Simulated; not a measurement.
**CdI2: a sublattice moved along a line**

Theory: DFT PBE+D3(BJ), scalar-relativistic, plane waves, PAW. Cutoff 420 eV, Γ-centred 9×9×4 k-points, Gaussian smearing of 0.05 eV. Spin–orbit coupling is left out, which matters for the heavy elements here. No spin polarisation. Energies are free energies at this smearing, counted from the undisturbed cell; pressure is positive in compression.

Reference structure (as given, not relaxed at this level; it stands at 0.3 GPa):

```xyz
3
Lattice="4.2440 0.0000 0.0000 -2.1220 3.6754 0.0000 0.0000 0.0000 6.8590" Properties=species:S:1:pos:R:3 pbc="T T T"
Cd    0.0000    0.0000    0.0000
I     0.0000    2.4503    1.7093
I     2.1220    1.2251    5.1497
```

Every Cd atom is moved by x along the Cartesian unit vector (-0.710, -0.410, 0.572); the cell and all other atoms stay fixed.

| x (Å) | ΔE (meV/cell) | force along x on the moved atoms (eV/Å) | pressure (GPa) | gap on the mesh (eV) |
| --- | --- | --- | --- | --- |
| -0.3000 | 164.6 | 1.26 | 1.2 | 2.18 |
| -0.1500 | 36.7 | 0.51 | 0.5 | 2.34 |
| 0.0000 | 0.0 | 0.00 | 0.3 | 2.41 |
| 0.2250 | 86.7 | -0.84 | 0.8 | 2.27 |

Run times: 4 of the runs behind this (PBE+D3(BJ) single point; inputs of 3 atoms) took 3.5 to 12 s of wall time each, on one thread (processor not recorded). The program was a development build.
